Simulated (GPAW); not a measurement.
# BN (F-43m) in GPAW: notebook, part 2 of 2

GPAW 26.7.0. Earlier steps stand in the parts before.

**4. Relaxation of cell and atoms, PBEsol**

Contents of run.py:

```python
from ase import Atoms
from ase.filters import FrechetCellFilter
from ase.io import write
from ase.optimize import BFGS
from gpaw import GPAW, PW, setup_paths

setup_paths.insert(0, '.')

atoms = Atoms(['N', 'B'],
              cell=[[0.0, 1.813001, 1.813001],
                    [1.813001, 0.0, 1.813001],
                    [1.813001, 1.813001, 0.0]],
              scaled_positions=[[0.25, 0.25, 0.25],
                                [0.0, 0.0, 0.0]],
              pbc=True)

calc = GPAW(mode=PW(800),
            xc='PBEsol',
            kpts={'size': (13, 13, 13), 'gamma': True},
            occupations={'name': 'fermi-dirac', 'width': 0.05},
            nbands=11,
            convergence={'density': 1e-05, 'forces': 0.0001},
            maxiter=150,
            txt='gpaw.txt')
atoms.calc = calc
opt = BFGS(FrechetCellFilter(atoms), trajectory='relax.traj', logfile='-')
done = opt.run(fmax=0.02, steps=60)
calc.write('gs.gpw')
write('result.traj', atoms)
print('Converged:', done)
print('Cell:', atoms.cell.cellpar().round(4))
print('Volume:', round(atoms.get_volume(), 4))
print(atoms.get_scaled_positions().round(5))
```

Potentials or basis: PAW data sets generated in the run's folder for this functional, pw.

The run is started by

```
> gpaw-setup -f PBEsol B N
> OMP_NUM_THREADS=1 python run.py
```

gpaw.txt:

```text
__  _  _
 | _ |_)|_||  |
 |__||  | ||/\| - 26.7.0

Input parameters:
  mode=PW(ecut=800.0),
  convergence={'density': 1e-05, 'forces': 0.0001},
  kpts=MonkhorstPack(size=(13, 13, 13), gamma=True),
  maxiter=150,
  nbands=11,
  occupations=Occupations(name='fermi-dirac', width=0.05),
  xc=XC(name='PBEsol')

Diagonalizing LCAO Hamiltonian
Converting LCAO to pw mode

          N
       B

Atoms  # Å, Bohr magnetons
|   | symbol |        x |        y |        z |    initial magnetic moments |
|---|--------|----------|----------|----------|-----------------------------|
| 0 |      N | 0.906501 | 0.906501 | 0.906501 | ( 0.0000,  0.0000,  0.0000) |
| 1 |      B | 0.000000 | 0.000000 | 0.000000 | ( 0.0000,  0.0000,  0.0000) |

Unit cell  # Å
| periodic |        x |        y |        z |  lengths |    angles |
|----------|----------|----------|----------|----------|-----------|
|      yes | 0.000000 | 1.813001 | 1.813001 | 2.563971 | 60.000000 |
|      yes | 1.813001 | 0.000000 | 1.813001 | 2.563971 | 60.000000 |
|      yes | 1.813001 | 1.813001 | 0.000000 | 2.563971 | 60.000000 |

Number of symmetries: 24
Symmetry operations  # r_c * U_cc + t_c -> r_c
|    | kind |            matrix            |
|----|------|------------------------------|
|  0 |  E   |  1, 0, 0,  0, 1, 0,  0, 0, 1 |
|  1 |  σ   |  1, 0, 0,  0, 0, 1,  0, 1, 0 |
|  2 |  σ   |  1, 0,-1,  0, 1,-1,  0, 0,-1 |
|  3 |  C3  |  1, 0,-1,  0, 0,-1,  0, 1,-1 |
|  4 |  C3  |  1,-1, 0,  0,-1, 1,  0,-1, 0 |
|  5 |  σ   |  1,-1, 0,  0,-1, 0,  0,-1, 1 |
|  6 |  σ   |  0, 1, 0,  1, 0, 0,  0, 0, 1 |
|  7 |  C3  |  0, 1, 0,  0, 0, 1,  1, 0, 0 |
|  8 |  C2  |  0, 1,-1,  1, 0,-1,  0, 0,-1 |
[... 195 lines left out ...]
Gap: 4.354 eV
Transition (v -> c):
  (s=0, k=0, n=3, [0.00, 0.00, 0.00]) -> (s=0, k=77, n=4, [0.46, 0.46, 0.00])
Direct/indirect transitions are different
Direct gap: 8.726 eV
Transition at: (s=0, k=0, n=3, [0.00, 0.00, 0.00])

Stress tensor  # eV/Ang^3
|         x |         y |         z |
|-----------|-----------|-----------|
|  0.046990 |  0.000000 | -0.000000 |
|  0.000000 |  0.046990 | -0.000000 |
| -0.000000 | -0.000000 |  0.046990 |
[... 20 lines left out ...]
|----------|-----------|-----------|----------|----------|-----------|
|      yes | -0.000000 |  1.809378 | 1.809378 | 2.558847 | 60.000000 |
|      yes |  1.809378 | -0.000000 | 1.809378 | 2.558847 | 60.000000 |
|      yes |  1.809378 |  1.809378 | 0.000000 | 2.558847 | 60.000000 |

Number of symmetries: 24
Symmetry operations  # r_c * U_cc + t_c -> r_c
|    | kind |            matrix            |
|----|------|------------------------------|
|  0 |  E   |  1, 0, 0,  0, 1, 0,  0, 0, 1 |
|  1 |  σ   |  1, 0, 0,  0, 0, 1,  0, 1, 0 |
|  2 |  σ   |  1, 0,-1,  0, 1,-1,  0, 0,-1 |
|  3 |  C3  |  1, 0,-1,  0, 0,-1,  0, 1,-1 |
|  4 |  C3  |  1,-1, 0,  0,-1, 1,  0,-1, 0 |
|  5 |  σ   |  1,-1, 0,  0,-1, 0,  0,-1, 1 |
|  6 |  σ   |  0, 1, 0,  1, 0, 0,  0, 0, 1 |
|  7 |  C3  |  0, 1, 0,  0, 0, 1,  1, 0, 0 |
|  8 |  C2  |  0, 1,-1,  1, 0,-1,  0, 0,-1 |
[... 193 lines left out ...]
Gap: 4.361 eV
Transition (v -> c):
  (s=0, k=0, n=3, [0.00, 0.00, 0.00]) -> (s=0, k=77, n=4, [0.46, 0.46, 0.00])
Direct/indirect transitions are different
Direct gap: 8.754 eV
Transition at: (s=0, k=0, n=3, [0.00, 0.00, 0.00])

Stress tensor  # eV/Ang^3
|        x |         y |         z |
|----------|-----------|-----------|
| 0.033254 |  0.000000 |  0.000000 |
| 0.000000 |  0.033254 | -0.000000 |
| 0.000000 | -0.000000 |  0.033254 |

Forces  # eV/Ang
|        x |        y |        z |
|----------|----------|----------|
| -0.00000 | -0.00000 | -0.00000 |  # N    0
|  0.00000 | -0.00000 | -0.00000 |  # B    1

Interpolating wave functions to new cell

          N
       B

Atoms  # Å, Bohr magnetons
|   | symbol |        x |         y |         z |    initial magnetic moments |
|---|--------|----------|-----------|-----------|-----------------------------|
| 0 |      N | 0.900407 |  0.900407 |  0.900407 | ( 0.0000,  0.0000,  0.0000) |
| 1 |      B | 0.000000 | -0.000000 | -0.000000 | ( 0.0000,  0.0000,  0.0000) |

Unit cell  # Å
| periodic |         x |         y |         z |  lengths |    angles |
|----------|-----------|-----------|-----------|----------|-----------|
|      yes | -0.000000 |  1.800813 |  1.800813 | 2.546735 | 60.000000 |
|      yes |  1.800813 | -0.000000 |  1.800813 | 2.546735 | 60.000000 |
|      yes |  1.800813 |  1.800813 | -0.000000 | 2.546735 | 60.000000 |

Number of symmetries: 24
Symmetry operations  # r_c * U_cc + t_c -> r_c
|    | kind |            matrix            |
|----|------|------------------------------|
|  0 |  E   |  1, 0, 0,  0, 1, 0,  0, 0, 1 |
|  1 |  σ   |  1, 0, 0,  0, 0, 1,  0, 1, 0 |
|  2 |  σ   |  1, 0,-1,  0, 1,-1,  0, 0,-1 |
|  3 |  C3  |  1, 0,-1,  0, 0,-1,  0, 1,-1 |
|  4 |  C3  |  1,-1, 0,  0,-1, 1,  0,-1, 0 |
|  5 |  σ   |  1,-1, 0,  0,-1, 0,  0,-1, 1 |
|  6 |  σ   |  0, 1, 0,  1, 0, 0,  0, 0, 1 |
|  7 |  C3  |  0, 1, 0,  0, 0, 1,  1, 0, 0 |
|  8 |  C2  |  0, 1,-1,  1, 0,-1,  0, 0,-1 |
[... 194 lines left out ...]
Gap: 4.377 eV
Transition (v -> c):
  (s=0, k=0, n=3, [0.00, 0.00, 0.00]) -> (s=0, k=77, n=4, [0.46, 0.46, 0.00])
Direct/indirect transitions are different
Direct gap: 8.822 eV
Transition at: (s=0, k=0, n=3, [0.00, 0.00, 0.00])

Stress tensor  # eV/Ang^3
|         x |         y |         z |
|-----------|-----------|-----------|
| -0.000588 |  0.000000 | -0.000000 |
|  0.000000 | -0.000588 |  0.000000 |
| -0.000000 |  0.000000 | -0.000588 |

Forces  # eV/Ang
|        x |       y |       z |
|----------|---------|---------|
| -0.00000 | 0.00000 | 0.00000 |  # N    0
| -0.00000 | 0.00000 | 0.00000 |  # B    1

# Writing to gs.gpw (mode='')
```

What came out:

| Property | Result |
| --- | --- |
| Free energy | -18.4569 eV |
| Relaxed volume | 5.84 Å³/atom |
| Relaxed cell | a = 2.547 Å, b = 2.547 Å, c = 2.547 Å, α = 60.00°, β = 60.00°, γ = 60.00° |
| Space group after relaxing (to 0.05 Å) | F-43m (No. 216) |
| Energy gained by relaxing | 1.8 meV/atom |
| Ionic steps | 3 |
| Pressure after relaxing | 0.1 GPa |
| Band gap on the k mesh | 4.38 eV, indirect (least direct gap 8.82 eV) |

Step by step:
| step | energy change (eV) | largest force (eV/Å) | pressure (GPa) | volume (Å³) |
| --- | --- | --- | --- | --- |
| 1 | 0.0000 | 0.0000 | -7.53 | 11.92 |
| 2 | -0.0023 | 0.0000 | -5.33 | 11.85 |
| 3 | -0.0037 | 0.0000 | 0.09 | 11.68 |

Final structure:
```
CELL_PARAMETERS angstrom
0.00000 1.80081 1.80081
1.80081 0.00000 1.80081
1.80081 1.80081 0.00000
ATOMIC_POSITIONS crystal
N 0.25000 0.25000 0.25000
B 0.00000 0.00000 0.00000
```

Levels at points of the mesh, in eV from the valence-band top:
```csv
k point,band 2,band 3,band 4,band 5,band 6,band 7
"(0.00, 0.00, 0.00)",0.00,0.00,0.00,8.82,8.82,8.82
```

Caveat: the real-space grid changes only in steps as the cell moves; an odd mesh through Γ misses points on the zone boundary, where band edges often lie. PBEsol gaps usually lie below the measured ones, often by a third to a half.

**5. The runs side by side**

```csv
level,potentials or basis,gap on the mesh (eV),pressure (GPa),relaxed volume (Å³/atom)
LDA,"the program's PAW data sets (release 1.2.1) made for this functional, pw",4.47,0.4,5.71
PBE,"GPAW PAW data sets (gpaw-data 1.2.1), pw",4.54,0.0,5.93
PBEsol,"PAW data sets generated in the run's folder for this functional, pw",4.38,0.1,5.84
```

Alike in all rows: task relaxation of cell and atoms; no spin polarisation; cell relaxed; k mesh 13 × 13 × 13; cutoff (eV) 800; smearing fermi-dirac 0.05 eV.

Caveats: the real-space grid changes only in steps as the cell moves; an odd mesh through Γ misses points on the zone boundary, where band edges often lie.

Absolute energies hang on the potentials; compare differences alone.
